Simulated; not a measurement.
Zone-centre phonons of TaRu at 25 GPa: input and output

Method: DFT PBEsol, scalar-relativistic, plane waves, PAW.

Launched with:
```bash
dft run input.yaml --threads 1 --pin off --max-ram 3072MiB --backend cpu --events-out ev --progress --plain --runs-dir out
```

Input (bare energies are in eV):
```yaml
crystal:
  lattice:
    - [3.0608539416, 0.0, 0.0]
    - [0.0, 3.0608539416, 0.0]
    - [0.0, 0.0, 3.0608539416]
  atoms:
    - { symbol: Ta, position: [0.5, 0.5, 0.5] }
    - { symbol: Ru, position: [0.0, 0.0, 0.0] }
basis:
  ecutwfc: 420
kpoints:
  mp_grid: { grid: [14, 14, 14] }
hamiltonian:
  xc: pbesol
scf:
  occupations: { method: fermi_dirac, width: 0.15 }
output:
  eigenvalues: true
phonons:
  method: dfpt
  eigenvectors: true
```

The end of the output:
```
--- Phonons (Γ-DFPT): 2 representative perturbations + reference, on 288 of 2744 k-points (Σ response iterations 6) ---
  k mesh reduced under 8 symmetry operations, with k and −k counted as one. Each operation leaves every solved perturbation unchanged. A smaller set is not used because it would not reduce the number of displacements ...
  ASR residual: 1.840e-3 → 0.000e0 eV/Å²; symmetrization residual: 3.309e-5 eV/Å²
  ASR residual per site (eV/Å²): 9.86e-4 1.84e-3
  Γ frequencies (cm⁻¹): 0.00 0.00 0.00 181.84 181.84 181.84
  non-analytic LO–TO correction: not included (Born effective charges unavailable; polar crystals: no LO–TO splitting at Γ)
```

The run took 52 s on 1 thread of Arm Neoverse V1 (shared host), peak memory 0.74 GiB.

In a metal, frequencies and elastic constants depend on the k mesh and the smearing, soft modes and shear constants most. Spin–orbit coupling is left out, which can shift energies with elements as heavy as these. Other phases may be more stable at this pressure.